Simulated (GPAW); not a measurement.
# CdTe (F-43m) in GPAW: notebook

The runs below take CdTe through atomic charges, single point, with PBE, vdW-DF, RPBE+D3, LDA.

Everything below comes from runs of GPAW 26.7.0. Logs are shortened: lines on timing, memory, paths and dates and some standing lists are left out, and cuts for length are marked. The log counts tension as positive stress, the text compression.

**Experimental background.**

A printed reference work, data compilation reports, for a bulk crystal of CdTe at 0 K: band gap 1.607 eV.

How close the calculation comes is told below.

**1. The crystal as given**

It takes space group F-43m (No. 216, cubic). Conventional cell: a = 6.410 Å, b = 6.410 Å, c = 6.410 Å, α = 90.00°, β = 90.00°, γ = 90.00°. Around Te (site symmetry -43m) lie 4 Cd at 2.78 Å. Around Cd (site symmetry -43m) lie 4 Te at 2.78 Å.

**2. Atomic charges, PBE**

The input, run.py:

```python
import numpy as np
from ase.dft.bandgap import bandgap
from ase.io import read, write
from ase.units import Bohr, GPa
from gpaw import GPAW, PW
from gpaw.analyse.hirshfeld import HirshfeldPartitioning

atoms = read('POSCAR')

calc = GPAW(mode=PW(600),
            xc='PBE',
            kpts={'size': (7, 7, 7), 'gamma': True},
            occupations={'name': 'fermi-dirac', 'width': 0.05},
            nbands=18,
            convergence={'density': 1e-05, 'energy': 1e-05},
            maxiter=150,
            legacy_gpaw=True,
            txt='gpaw.txt')
atoms.calc = calc
energy = atoms.get_potential_energy()
forces = atoms.get_forces()
stress = atoms.get_stress()
calc.write('gs.gpw')
write('result.traj', atoms)
print(f'Energy: {energy:.6f} eV')
print('Forces (eV/A):')
print(forces.round(4))
print('Stress (GPa):', (stress / GPa).round(3))
print('Fermi level:', round(calc.get_fermi_level(), 4), 'eV')
print(f'Gap: {bandgap(calc)[0]:.4f} eV, direct: {bandgap(calc, direct=True)[0]:.4f} eV')

hirshfeld = HirshfeldPartitioning(calc)
print('Hirshfeld charges:', *np.round(hirshfeld.get_charges(), 4))
print('Hirshfeld volume ratios:', *np.round(hirshfeld.get_effective_volume_ratios(), 4))

# fields on the real-space grid
write('density.cube', atoms, data=calc.get_pseudo_density() * Bohr**3)
write('potential.cube', atoms, data=calc.get_electrostatic_potential())
```

The input, POSCAR:

```
CdTe
1.0
    0.0000000000      3.2050000000      3.2050000000
    3.2050000000      0.0000000000      3.2050000000
    3.2050000000      3.2050000000      0.0000000000
Te Cd
1 1
Direct
    0.7500000000      0.7500000000      0.7500000000
    0.0000000000      0.0000000000      0.0000000000
```

Potentials or basis: GPAW PAW data sets (gpaw-data 1.2.1), pw.

Started as:

```
> OMP_NUM_THREADS=1 python run.py
```

gpaw.txt:

```text
___ ___ ___ _ _ _
 |   |   |_  | | | |
 | | | | | . | | | |
 |__ |  _|___|_____|  26.7.0
 |___|_|

Input parameters:
  convergence: {density: 1e-05,
                energy: 1e-05}
  kpts: {gamma: True,
         size: (7, 7, 7)}
  maxiter: 150
  mode: {ecut: 600.0,
         name: pw}
  nbands: 18
  occupations: {name: fermi-dirac,
                width: 0.05}
  xc: PBE

System changes: positions, numbers, cell, pbc, initial_charges, initial_magmoms

Initialize ...

species:
  Te:
    name:    Tellurium
    Z:       52.0
    valence: 6
    core:    46
    charge:  0.0  # [|e|]
    compensation charges:
      type: gauss
      rc: 0.36  # [Å]
      lmax: 2
    cutoffs:
      filter: 2.09  # [Å]
      core: 3.17  # [Å]
    projectors
    | kind |    occ | energy [eV] | rcut [Å] |
    |------|--------|-------------|----------|
    |   5s |  2.000 |     -15.089 |    1.180 |
    |   5p |  4.000 |      -5.955 |    1.196 |
    |    s |        |      12.123 |    1.180 |
    |    p |        |      21.256 |    1.196 |
    |    d |        |       0.000 |    1.238 |

    Using partial waves for Te as LCAO basis

  Cd:
    name:    Cadmium
    Z:       48.0
    valence: 12
    core:    36
    charge:  0.0  # [|e|]
    compensation charges:
      type: gauss
      rc: 0.38  # [Å]
      lmax: 2
    cutoffs:
      filter: 2.12  # [Å]
      core: 2.62  # [Å]
    projectors
    | kind |    occ | energy [eV] | rcut [Å] |
    |------|--------|-------------|----------|
    |   5s |  2.000 |      -5.655 |    1.191 |
    |   5p |  0.000 |      -1.186 |    1.228 |
    |   4d | 10.000 |     -11.739 |    1.164 |
    |    s |        |      21.556 |    1.191 |
    |    p |        |      26.026 |    1.228 |
    |    d |        |      15.473 |    1.164 |

    Using partial waves for Cd as LCAO basis

Reference energy: -336963.801770  # eV

Spin-paired calculation

Convergence criteria:
 Maximum [total energy] change in last 3 cyles: 1e-05 eV / valence electron
 Maximum integral of absolute [dens]ity change: 1e-05 electrons / valence electron
 Maximum integral of absolute [eigenst]ate change: 4e-08 eV^2 / valence electron
 Maximum number of scf [iter]ations: 150
 (Square brackets indicate name in SCF output, whereas a 'c' in
 the SCF output indicates the quantity has converged.)

Symmetries present (total): 24

  ( 1  0  0)  ( 1  0  0)  ( 1  0 -1)  ( 1  0 -1)  ( 1 -1  0)  ( 1 -1  0)
  ( 0  1  0)  ( 0  0  1)  ( 0  1 -1)  ( 0  0 -1)  ( 0 -1  1)  ( 0 -1  0)
  ( 0  0  1)  ( 0  1  0)  ( 0  0 -1)  ( 0  1 -1)  ( 0 -1  0)  ( 0 -1  1)

  ( 0  1  0)  ( 0  1  0)  ( 0  1 -1)  ( 0  1 -1)  ( 0  0  1)  ( 0  0  1)
  ( 1  0  0)  ( 0  0  1)  ( 1  0 -1)  ( 0  0 -1)  ( 1  0  0)  ( 0  1  0)
  ( 0  0  1)  ( 1  0  0)  ( 0  0 -1)  ( 1  0 -1)  ( 0  1  0)  ( 1  0  0)

  ( 0  0 -1)  ( 0  0 -1)  ( 0 -1  1)  ( 0 -1  1)  ( 0 -1  0)  ( 0 -1  0)
  ( 1  0 -1)  ( 0  1 -1)  ( 1 -1  0)  ( 0 -1  0)  ( 1 -1  0)  ( 0 -1  1)
  ( 0  1 -1)  ( 1  0 -1)  ( 0 -1  0)  ( 1 -1  0)  ( 0 -1  1)  ( 1 -1  0)

  (-1  1  0)  (-1  1  0)  (-1  0  1)  (-1  0  1)  (-1  0  0)  (-1  0  0)
  (-1  0  1)  (-1  0  0)  (-1  1  0)  (-1  0  0)  (-1  1  0)  (-1  0  1)
  (-1  0  0)  (-1  0  1)  (-1  0  0)  (-1  1  0)  (-1  0  1)  (-1  1  0)

343 k-points: 7 x 7 x 7 Monkhorst-Pack grid
20 k-points in the irreducible part of the Brillouin zone
       k-points in crystal coordinates                weights
   0:     0.00000000    0.00000000    0.00000000          1/343
   1:     0.14285714    0.14285714    0.00000000          6/343
   2:     0.14285714    0.14285714    0.14285714          8/343
   3:     0.28571429    0.14285714    0.14285714         12/343
   4:     0.28571429    0.28571429    0.00000000          6/343
   5:     0.28571429    0.28571429    0.14285714         24/343
   6:     0.28571429    0.28571429    0.28571429          8/343
   7:     0.42857143   -0.28571429   -0.28571429         12/343
   8:     0.42857143    0.28571429   -0.42857143         48/343
   9:     0.42857143    0.28571429   -0.28571429         24/343
          ...
  19:     0.42857143    0.42857143    0.42857143          8/343

Wave functions: Plane wave expansion
  Cutoff energy: 600.000 eV
  Number of coefficients (min, max): 2133, 2213
  Pulay-stress correction: 0.000000 eV/Ang^3 (de/decut=0.000000)
  Using FFTW library
  ScaLapack parameters: grid=1x1, blocksize=None
  Wavefunction extrapolation:
    Improved wavefunction reuse through dual PAW basis

Occupation numbers: Fermi-Dirac:
  width: 0.0500  # eV

Eigensolver
   Davidson(niter=2)

Densities:
  Coarse grid: 27*27*27 grid
  Fine grid: 54*54*54 grid
  Total Charge: 0.000000

Density mixing:
  Method: separate
  Backend: msr1
  Linear mixing parameter: 0.05
  old densities: 10
  Width of damping distribution: 1.1
  Damping of long wavelength oscillations: 20

Hamiltonian:
  XC and Coulomb potentials evaluated on a 54*54*54 grid
  Using the PBE Exchange-Correlation functional
  External potential:
    NoExternalPotential

XC parameters: PBE with 2 nearest neighbor stencil

Number of atoms: 2
Number of atomic orbitals: 13
Number of bands in calculation: 18
Number of valence electrons: 18
Bands to converge: occupied

... initialized

Initializing position-dependent things.

Density initialized from atomic densities
Creating initial wave functions:
  13 bands from LCAO basis set
  5 bands from random numbers

                      Te

       Cd

Atomic positions and initial magnetic moments

Positions:
   0 Te     4.807500    4.807500    4.807500    ( 0.0000,  0.0000,  0.0000)
   1 Cd     0.000000    0.000000    0.000000    ( 0.0000,  0.0000,  0.0000)

Unit cell:
           periodic     x           y           z      points  spacing
  1. axis:    yes    0.000000    3.205000    3.205000    27     0.1371
  2. axis:    yes    3.205000    0.000000    3.205000    27     0.1371
  3. axis:    yes    3.205000    3.205000    0.000000    27     0.1371

  Lengths:   4.532554   4.532554   4.532554
  Angles:   60.000000  60.000000  60.000000

Effective grid spacing dv^(1/3) = 0.1496

iter:   1    -5.222185
iter:   2    -5.180294   -2.18  -1.26
iter:   3    -5.018387   -1.76  -1.30
iter:   4    -5.011452   -3.18  -1.80
iter:   5    -5.011645   -3.99  -2.26
iter:   6    -5.011578   -4.68  -2.97
iter:   7    -5.011579c  -5.75  -3.55
iter:   8    -5.011579c  -6.37  -3.84
iter:   9    -5.011579c  -7.33  -4.50
iter:  10    -5.011579c  -7.98c -4.83
iter:  11    -5.011579c  -8.89c -5.13c

Converged after 11 iterations.

Dipole moment: (4.575240, 4.575240, 4.575240) |e|*Ang

Energy contributions relative to reference atoms: (reference = -336963.801770)

Kinetic:        +22.189911
Potential:      -20.048150
External:        +0.000000
XC:              -7.411362
Entropy (-ST):   -0.000002
Local:           +0.258022
SIC:             +0.000000
--------------------------
Free energy:     -5.011580
Extrapolated:    -5.011579

Showing only first 2 kpts
 Kpt  Band  Eigenvalues  Occupancy
  0     7      4.08704    1.99982
  0     8      4.08704    1.99982
  0     9      4.95833    0.00061
  0    10      8.65990    0.00000

  1     7      3.57912    2.00000
  1     8      3.57912    2.00000
  1     9      6.43947    0.00000
  1    10      7.91419    0.00000

Fermi level: 4.55344

Gap: 0.871 eV
Transition (v -> c):
  (s=0, k=0, n=8, [0.00, 0.00, 0.00]) -> (s=0, k=0, n=9, [0.00, 0.00, 0.00])
No difference between direct/indirect transitions

Forces in eV/Ang:
  0 Te    0.00000   -0.00000    0.00000
  1 Cd    0.00000   -0.00000   -0.00000

Stress tensor:
    -0.023807     0.000000    -0.000000
     0.000000    -0.023807     0.000000
    -0.000000     0.000000    -0.023807
Writing to gs.gpw (mode='')

Initializing position-dependent things.
```

Run time: 15 s. Hardware: 1 thread of Arm Neoverse V2, shared host; peak memory 0.27 GiB.

What came out:

```yaml
Free_energy: -5.0116 eV
Pressure: 3.8 GPa
Band_gap_on_the_k_mesh: 0.87 eV, direct
Hirshfeld_charges: Te -0.19; Cd +0.19 e
```

Caveat: spin-orbit coupling is left out, which moves the levels of the heavy elements.

[end of part 1 of 2]
